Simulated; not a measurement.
# TePtSe (P3m1): notebook

Runs on TePtSe. Level: LDA. Tasks: relaxation of cell and atoms.

Program: an electronic-structure code. These are calculated values, not measurements. Logs are shortened: lines on timing, memory, paths and dates and some standing lists are left out, and cuts for length are marked.

### 1 The structure

The structure is trigonal, space group P3m1 (No. 156). The conventional cell has a = 3.908 Å, b = 3.908 Å, c = 5.342 Å, α = 90.00°, β = 90.00°, γ = 120.00°. Pt (site symmetry 3m) is surrounded by 3 Se at 2.59 Å and 3 Te at 2.65 Å. Te (site symmetry 3m) has 3 Pt at 2.65 Å as nearest neighbours. Around Se (site symmetry 3m) lie 3 Pt at 2.59 Å.

The cell comes from a database or a generator and needn't be the stable form of this composition.

### 2 Relaxation of cell and atoms, LDA

The input, input.yaml:

```yaml
crystal:
  lattice:
    - [3.9076674072, 0.0, 0.0]
    - [-1.9538337036, 3.3841392442, 0.0]
    - [0.0, 0.0, 5.34241448]
  atoms:
    - { symbol: Pt, position: [0.3333333333, 0.6666666667, 0.99248566] }
    - { symbol: Te, position: [0.0, 0.0, 0.25261467] }
    - { symbol: Se, position: [0.6666666667, 0.3333333333, 0.75489867] }
hamiltonian:
  xc: lda
  pseudopotentials: { kind: paw }
kpoints:
  mp_grid: { grid: [8, 8, 5] }
scf:
  occupations: { method: fermi_dirac, width: 0.05 }
output:
  forces: true
  stress: true
  eigenvalues: true
relax:
  f_tol: 0.01
  max_steps: 40
  cell: { stress_tol: 0.05 }
```

Potentials or basis: built-in PAW.

The run is started by

```
> dft run input.yaml --threads 2 --pin off --max-ram 5632MiB --backend cpu --events-out ev --progress --plain --runs-dir out
```

What it wrote:

```text
Warning: RAYON_NUM_THREADS=2 ignored (pool sized by the plan → 2); use --threads N
Engine: dft, aarch64-unknown-linux-gnu
Pseudopotentials: kind: paw
Pseudopotential: Pt, paw, valence charge 18, recommended cutoff 420 eV (normal), Pt.paw
Pseudopotential: Te, paw, valence charge 16, recommended cutoff 420 eV (normal), Te.paw
Pseudopotential: Se, paw, valence charge 16, recommended cutoff 420 eV (normal), Se.paw
Functional definition: SPW92
  exchange = slater_x
  correlation = pw_c
Crystal: 3 atoms, lattice volume = 70.649 Å³
Basis set: ecut = 420 eV, 1397 PW (Γ)
Bands: 30, of which v1, the nominal top of the filled ones, is band 25 counted from 1 (24 counted from 0)
Symmetry: 6 space group operations
Space group: P3m1 (ITA 156), of the structure as read, at distance tolerance 4.1e-5 Å
k-points: 40 of 320 (time reversal used)
Non-local potential: Pt, projectors of the file, l = 0: 3, l = 1: 2, l = 2: 2, l = 3: 1
Non-local potential: Te, projectors of the file, l = 0: 2, l = 1: 2, l = 2: 2, l = 3: 2
Non-local potential: Se, projectors of the file, l = 0: 2, l = 1: 2, l = 2: 3, l = 3: 1
PAW form: soft (Blöchl's): semilocal exchange-correlation on the pseudo side does not see the compensation charge
PAW frozen core: Pt, regenerated for the run's functional, and the local potential with it (the file was generated under x = pbe(κ = 0.804, μ = 0.2195149727645171), c = pbe(β = 0.06672455060314922))
PAW frozen core: Te, regenerated for the run's functional, and the local potential with it (the file was generated under x = pbe(κ = 0.804, μ = 0.2195149727645171), c = pbe(β = 0.06672455060314922))
PAW frozen core: Se, regenerated for the run's functional, and the local potential with it (the file was generated under x = pbe(κ = 0.804, μ = 0.2195149727645171), c = pbe(β = 0.06672455060314922))
PAW one-centre angular grid: Pt, 590 points (default); XC on 64 Gauss nodes
PAW one-centre angular grid: Te, 590 points (default); XC on 64 Gauss nodes
PAW one-centre angular grid: Se, 590 points (default); XC on 64 Gauss nodes
Initial density: superposition of atomic densities (neutral atoms: chi_scale 0, normalization atom), corrected by the library's trained network
Initial wavefunctions: pseudopotential atomic-orbital guess
Functional: x = slater, c = lda
SCF iter   1: F=—  HF=-24456.582273 eV  |F-HF|=—  |Δ(HF+E_count)|=         —  Δρ=5.32e-3  dr2=1.06e-2  ethr=1.77e-3  ⟨swp⟩=6.3  Hψ=5133  notcnv=0
preconditioner: auto → LDOS  [metal: Δε(μ)=0.095 eV  Ē_g=9.255 eV  σ=0.050 eV  W_gap=0.41  n_scr=22 (ndim 8)  ℏωp=20.7 eV  f_vac=0.031  D(μ)=0.85/eV (n_scr^D=2)  β→1.0]
SCF iter   2: F=—  HF=-24456.580686 eV  |F-HF|=—  |Δ(HF+E_count)|=   1.59e-3  Δρ=2.23e-3  dr2=5.24e-3  ethr=2.12e-5  ⟨swp⟩=2.0  Hψ=2555  notcnv=0  defer=5
SCF iter   3: F=—  HF=-24456.578906 eV  |F-HF|=—  |Δ(HF+E_count)|=   1.78e-3  Δρ=7.34e-4  dr2=6.80e-4  ethr=1.05e-5  ⟨swp⟩=2.4  Hψ=2206  notcnv=0  defer=5
[... 89 lines left out ...]
basis re-selected at this cell: Δ(F+E_penalty+E_count) = +1.558e-3 eV, ΔP = -0.003 GPa vs the last step (what re-selecting the basis moved, of the pressure what is left beyond the Pulay correction that the steps carried, after the strain that the cell walked since its last selection, with what the two solves' SCF thresholds leave and, on support functions, any second-order correction that the steps lacked; it is no measure of the basis error at this ecutwfc). This SCF's stress stands 1.93e-2 GPa from its target on what of the cell is left free (relax.cell.stress_tol is 5.00e-2 GPa) and its largest allowed force component is 7.19e-4 eV/Å (relax.f_tol is 1.00e-2 eV/Å): within both
SCF converged after 8 iterations
Free energy (F): -24456.683350 eV
Harris-Foulkes:  -24456.683350 eV  (|F-HF|=3.64e-12)
Internal energy: -24456.673791 eV  (E = F + TS)
E sigma→0 (E₀):  -24456.678570 eV
Entropy (-TS):   -0.009559 eV (-3.186 meV/atom)
Fermi energy:    14.154485 eV
--- Per-component energies (eV) ---
  E_band       = -800.899062
  E_kinetic    = 942.186660
  E_local      = -5357.293954  (includes V_loc(G=0)·N_el)
  E_nonlocal   = -686.213548
  E_hartree    = 2637.727973
  E_xc         = -489.735267
  E_vxc        = -508.591707  (∫ρ·V_xc dr)
  E_paw        = -15515.951250  (= ΣΔE_a)
  E_vpaw       = -466.441735  (= ΣTr[D̂ρ^β])
  E_aug_tail   = -0.000650  (compensation charges beyond the density's cutoff)
  E_ewald      = -5990.753649
  E_core_change = 3.359893  (= ΣΔE_core)
  E_smearing   = -0.009559  (= −TS)
  E_closure    = 0.000000  (closes the sum)
  Σ components = -24456.683350   (vs F -24456.683350, Δ=0.00e0)
--- Forces (eV/Å), atoms counted from 1 ---
  atom   1  Pt    -0.00000000     0.00000000     0.00070975
  atom   2  Te     0.00000000     0.00000000    -0.00071971
  atom   3  Se    -0.00000000    -0.00000000     0.00000834
  max |Σ_I F_I| component: 1.61e-6 eV/Å
--- Stress (GPa, compression-positive) ---
        0.004901       0.000000       0.000000
       -0.000000       0.004901       0.000000
        0.000000       0.000000      -0.019341
  P = ⅓ Tr σ = -0.0032 GPa (-0.032 kbar)
--- Band table (eV; the first three rows and the last of 40) ---
  k-point 0: bands = ["-85.2474", "-39.4076", "-39.4076", "-39.3219", "-34.5111", "-34.5111", "-34.5099", "-34.5072", "-34.5072", "-23.4398", "-23.4398", "-23.4250", "-23.4250", "-23.4197", "-1.1383", "2.5846", "7.0238", "8.0115", "8.0115", "10.2787", "10.2787", "11.5180", "13.3219", "13.3219", "15.1459", "15.1459", "15.3732", "16.6689", "18.6025", "20.6790"]
  k-point 1: bands = ["-85.2474", "-39.4076", "-39.4076", "-39.3219", "-34.5111", "-34.5111", "-34.5099", "-34.5072", "-34.5072", "-23.4398", "-23.4398", "-23.4250", "-23.4250", "-23.4196", "-0.9528", "2.0198", "7.7579", "8.0521", "8.0521", "10.2568", "10.2568", "11.5204", "12.9959", "12.9959", "14.2730", "15.6330", "15.6330", "17.2744", "19.3498", "20.4780"]
  k-point 2: bands = ["-85.2474", "-39.4076", "-39.4076", "-39.3219", "-34.5111", "-34.5111", "-34.5098", "-34.5072", "-34.5072", "-23.4398", "-23.4398", "-23.4250", "-23.4250", "-23.4195", "-0.5001", "1.1006", "8.1206", "8.1206", "9.0791", "10.2275", "10.2275", "11.4207", "12.5929", "12.5929", "12.8447", "16.4092", "16.4092", "18.4293", "19.9689", "19.9689"]
  k-point 39: bands = ["-85.2473", "-39.4121", "-39.4107", "-39.3215", "-34.5115", "-34.5110", "-34.5098", "-34.5072", "-34.5070", "-23.4383", "-23.4366", "-23.4257", "-23.4245", "-23.4161", "0.4391", "2.1367", "7.2832", "7.7510", "8.4254", "9.3693", "9.9889", "10.3058", "10.6708", "11.4377", "11.7374", "15.8763", "16.6896", "19.4725", "20.7217", "21.7191"]
--- Relaxed structure (7 steps of the walk, 7 accepted, 1 SCFs on fresh bases) ---
  F+E_penalty+E_count = -24456.68334994 eV   max|allowed force component| = 7.192e-4 eV/Å   (the final SCF, on the basis selected at the relaxed cell)
  cell:  # Å, volume = 63.9846 Å³
    - [3.889162094026955, 1.3696683185472818e-18, -1.2391408136331454e-17]
    - [-1.9445810470134774, 3.3681131728628273, 6.195704068165753e-18]
    - [-1.6941062622912418e-17, 3.3890741587508196e-32, 4.88463990010515]
  atoms:
    - { symbol: Pt, position: [0.3333333333333333, 0.6666666666666666, 0.9904152758297695] }
    - { symbol: Te, position: [9.594138556635351e-19, 6.059805363979403e-33, 0.2715772324832009] }
    - { symbol: Se, position: [0.6666666666666666, 0.3333333333333333, 0.7380064916870298] }
```

It took 31 s on 2 threads of Arm Neoverse V2, shared host; peak memory 0.39 GiB.

What came out:

- Free energy: -24456.6833 eV
- Relaxed volume: 21.33 Å³/atom
- Relaxed cell: a = 3.889 Å, b = 3.889 Å, c = 4.885 Å, α = 90.00°, β = 90.00°, γ = 120.00°
- Space group after relaxing (to 0.05 Å): P3m1 (No. 156)
- Energy gained by relaxing: 34.9 meV/atom
- Ionic steps: 8
- Pressure after relaxing: 0.0 GPa
- Band gap on the k mesh: none (metal or under the smearing width)

The path:
```csv
step,energy change (eV),largest force (eV/Å),volume (Å³)
1,0.0000,0.2322,70.65
2,-0.0523,0.5084,63.59
3,-0.0993,0.0633,64.53
4,-0.1056,0.0205,63.57
5,-0.1059,0.0413,64.15
6,-0.1061,0.0446,64.00
7,-0.1062,0.0008,63.98
8,-0.1047,0.0007,63.98
```

Final structure:
```xyz
3
Lattice="3.8892 0.0000 0.0000 -1.9446 3.3681 0.0000 0.0000 0.0000 4.8846" Properties=species:S:1:pos:R:3 pbc="T T T"
Pt    0.0000    2.2454    4.8378
Te    0.0000    0.0000    1.3266
Se    1.9446    1.1227    3.6049
```

Levels at points of the mesh, in eV from the Fermi level:
```
            k point  band 21  band 22  band 23  band 24  band 25  band 26  band 27  band 28  band 29  band 30
 (0.00, 0.00, 0.00)    -3.88    -2.64    -0.83    -0.83     0.99     0.99     1.22     2.51     4.45     6.52
(0.00, -0.50, 0.00)    -3.82    -3.73    -3.46    -3.29    -2.95     0.24     2.64     4.44     5.80     6.16
```

Caveat: the plane-wave basis is chosen anew once the cell has moved, so the energies of steps on either side of that aren't comparable; the PAW data sets come from PBE, with cores solved anew for the run's functional, which leaves a small shift of forces and pressure.

### 3 Relaxation of cell and atoms, LDA, target pressure 2 GPa, at which the enthalpy is minimised

Edit input.yaml of step 2 so:

```diff
@@ -23,2 +23,2 @@
   max_steps: 40
-  cell: { stress_tol: 0.05 }
+  cell: { stress_tol: 0.05, p_target: 2.0 }
```

Potentials or basis: built-in PAW.

The run is started by

```
> dft run input.yaml --threads 2 --pin off --max-ram 5632MiB --backend cpu --events-out ev --progress --plain --runs-dir out
```

What it wrote:

```text
Warning: RAYON_NUM_THREADS=2 ignored (pool sized by the plan → 2); use --threads N
[... 8 set-up lines as earlier in the session ...]
Crystal: 3 atoms, lattice volume = 70.649 Å³
Basis set: ecut = 420 eV, 1397 PW (Γ)
Bands: 30, of which v1, the nominal top of the filled ones, is band 25 counted from 1 (24 counted from 0)
[... 2 set-up lines as earlier in the session ...]
k-points: 40 of 320 (time reversal used)
[... 13 set-up lines as earlier in the session ...]
SCF iter   1: F=—  HF=-24456.582273 eV  |F-HF|=—  |Δ(HF+E_count)|=         —  Δρ=5.32e-3  dr2=1.06e-2  ethr=1.77e-3  ⟨swp⟩=6.3  Hψ=5133  notcnv=0
[... 89 lines left out ...]
Internal energy: -24456.665296 eV  (E = F + TS)
E sigma→0 (E₀):  -24456.669653 eV
Entropy (-TS):   -0.008713 eV (-2.904 meV/atom)
Fermi energy:    14.664176 eV
--- Per-component energies (eV) ---
  E_band       = -778.403921
  E_kinetic    = 943.453473
  E_local      = -5236.400576  (includes V_loc(G=0)·N_el)
  E_nonlocal   = -686.148466
  E_hartree    = 2588.296869
  E_xc         = -490.351308
  E_vxc        = -509.391718  (∫ρ·V_xc dr)
  E_paw        = -15516.016360  (= ΣΔE_a)
  E_vpaw       = -466.509699  (= ΣTr[D̂ρ^β])
  E_aug_tail   = -0.000609  (compensation charges beyond the density's cutoff)
  E_ewald      = -6062.858211
  E_core_change = 3.359893  (= ΣΔE_core)
  E_smearing   = -0.008713  (= −TS)
  E_closure    = 0.000000  (closes the sum)
  Σ components = -24456.674009   (vs F -24456.674009, Δ=0.00e0)
--- Forces (eV/Å), atoms counted from 1 ---
  atom   1  Pt     0.00000000     0.00000000     0.00067297
  atom   2  Te    -0.00000000     0.00000000    -0.00164046
  atom   3  Se     0.00000000     0.00000000     0.00096651
  max |Σ_I F_I| component: 9.76e-7 eV/Å
--- Stress (GPa, compression-positive) ---
        2.002557      -0.000000       0.000000
       -0.000000       2.002557       0.000000
        0.000000      -0.000000       1.999827
  P = ⅓ Tr σ = 2.0016 GPa (20.016 kbar)
--- Band table (eV; the first three rows and the last of 40) ---
  k-point 0: bands = ["-84.7742", "-38.9386", "-38.9386", "-38.8537", "-34.0545", "-34.0545", "-34.0527", "-34.0510", "-34.0510", "-22.9690", "-22.9690", "-22.9535", "-22.9535", "-22.9477", "-0.8241", "3.1289", "7.3881", "8.4164", "8.4164", "10.7278", "10.7278", "11.9871", "13.8098", "13.8098", "15.5550", "15.5550", "15.9421", "17.1142", "19.2076", "21.1852"]
  k-point 1: bands = ["-84.7742", "-38.9386", "-38.9386", "-38.8538", "-34.0544", "-34.0544", "-34.0527", "-34.0510", "-34.0510", "-22.9690", "-22.9690", "-22.9535", "-22.9535", "-22.9476", "-0.6244", "2.4979", "8.1806", "8.4638", "8.4638", "10.7013", "10.7013", "11.9945", "13.4366", "13.4366", "14.8317", "16.1002", "16.1002", "17.7141", "19.9844", "20.9900"]
  k-point 2: bands = ["-84.7742", "-38.9387", "-38.9387", "-38.8538", "-34.0544", "-34.0544", "-34.0527", "-34.0510", "-34.0510", "-22.9690", "-22.9690", "-22.9535", "-22.9535", "-22.9475", "-0.1273", "1.4852", "8.5441", "8.5441", "9.5720", "10.6669", "10.6669", "11.9044", "12.9860", "12.9860", "13.3639", "16.9644", "16.9644", "18.9534", "20.4487", "20.4487"]
  k-point 39: bands = ["-84.7741", "-38.9434", "-38.9420", "-38.8534", "-34.0549", "-34.0544", "-34.0526", "-34.0509", "-34.0508", "-22.9675", "-22.9656", "-22.9542", "-22.9529", "-22.9439", "0.8391", "2.5663", "7.6472", "8.0855", "8.8275", "9.7718", "10.4711", "10.7422", "11.1259", "11.8878", "12.1963", "16.5061", "17.3385", "20.0644", "21.2250", "22.3708"]
--- Relaxed structure (6 steps of the walk, 6 accepted, 1 SCFs on fresh bases) ---
  F+E_penalty+E_count = -24456.67400899 eV   max|allowed force component| = 1.640e-3 eV/Å   (the final SCF, on the basis selected at the relaxed cell)
  cell:  # Å, volume = 62.4165 Å³
    - [3.874901259465455, 2.425182110583737e-18, -1.4680548559687657e-17]
    - [-1.9374506297327274, 3.355762927853401, 7.340274279843844e-18]
    - [-2.007068847641117e-17, 2.7222520400002763e-32, 4.800072409139394]
  atoms:
    - { symbol: Pt, position: [0.33333333333333337, 0.6666666666666667, 0.9900365026084876] }
    - { symbol: Te, position: [1.1729425704575295e-18, 7.30953261774556e-33, 0.27579757136233707] }
    - { symbol: Se, position: [0.6666666666666667, 0.33333333333333337, 0.7341649260291757] }
```

Wall time 27 s (2 threads of Arm Neoverse V2, shared host); peak memory 0.38 GiB.

Results:

* Free energy: -24456.6740 eV
* Relaxed volume: 20.81 Å³/atom
* Relaxed cell: a = 3.875 Å, b = 3.875 Å, c = 4.800 Å, α = 90.00°, β = 90.00°, γ = 120.00°
* Space group after relaxing (to 0.05 Å): P3m1 (No. 156)
* Energy change on relaxing (the enthalpy is what falls): -31.8 meV/atom
* Ionic steps: 7
* Pressure after relaxing: 2.0 GPa
* Band gap on the k mesh: none (metal or under the smearing width)

Step by step:
```tsv
step	energy change (eV)	largest force (eV/Å)	volume (Å³)
1	0.0000	0.2322	70.65
2	-0.0214	0.6959	62.96
3	-0.0824	0.1175	62.01
4	-0.0977	0.1259	62.76
5	-0.0965	0.0012	62.36
6	-0.0972	0.0017	62.42
7	-0.0953	0.0016	62.42
```

Final structure:
```xyz
3
Lattice="3.8749 0.0000 0.0000 -1.9375 3.3558 0.0000 0.0000 0.0000 4.8001" Properties=species:S:1:pos:R:3 pbc="T T T"
Pt    0.0000    2.2372    4.7522
Te    0.0000    0.0000    1.3238
Se    1.9375    1.1186    3.5240
```

Caveat: the plane-wave basis is chosen anew once the cell has moved, so the energies of steps on either side of that aren't comparable; the PAW data sets come from PBE, with cores solved anew for the run's functional, which leaves a small shift of forces and pressure.
